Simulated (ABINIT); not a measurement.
Crystal: InTe.

```
Te In
1.0
    -4.30882    4.30882    3.60054
     4.30882   -4.30882    3.60054
     4.30882    4.30882   -3.60054
Te In
4 4
Direct
  0.32082 0.82082 0.14165
  0.82082 0.67918 0.50000
  0.17918 0.32082 0.50000
  0.67918 0.17918 0.85835
  0.75000 0.25000 0.50000
  0.25000 0.75000 0.50000
  0.25000 0.25000 0.00000
  0.75000 0.75000 0.00000
```

The cell is a database's computed one.

Base run:

* Program: ABINIT 10.8.3 (patched build)
* Functional: PBE
* Potentials or basis: JTH PAW PBE v2.0
* Cutoff: 599 eV
* k mesh: 3 × 3 × 3
* Occupations: fermi-dirac, width 0.05 eV
* Spin: no spin polarisation

Its results: band gap on the k mesh 0.65 eV, direct; pressure 0.7 GPa; largest force 0.244 eV/Å.

Task: The run is repeated on the same cell with these changes: functional from PBE to PBEsol. What comes out?

Result: Band gap on the k mesh 0.60 eV, direct; pressure -1.6 GPa; largest force 0.111 eV/Å.

PBEsol binds more tightly than PBE, so the same cell stands under less pressure.

Caveats: spin-orbit coupling is left out, which moves the levels of the heavy elements; an odd mesh through Γ misses points on the zone boundary, where band edges often lie; the PAW data sets were made with another functional, which shifts forces and pressure a little (some runs).

Wall-clock times with 8 atoms in the input: PBE single point, 2.4 min; PBEsol single point, 2.6 min. They ran on one thread of Arm Neoverse V1. Launch command: `abinit run.abi > log 2>&1`. The times give a sense of scale, and aren't a controlled comparison. The hosts were shared, so the times are rough.
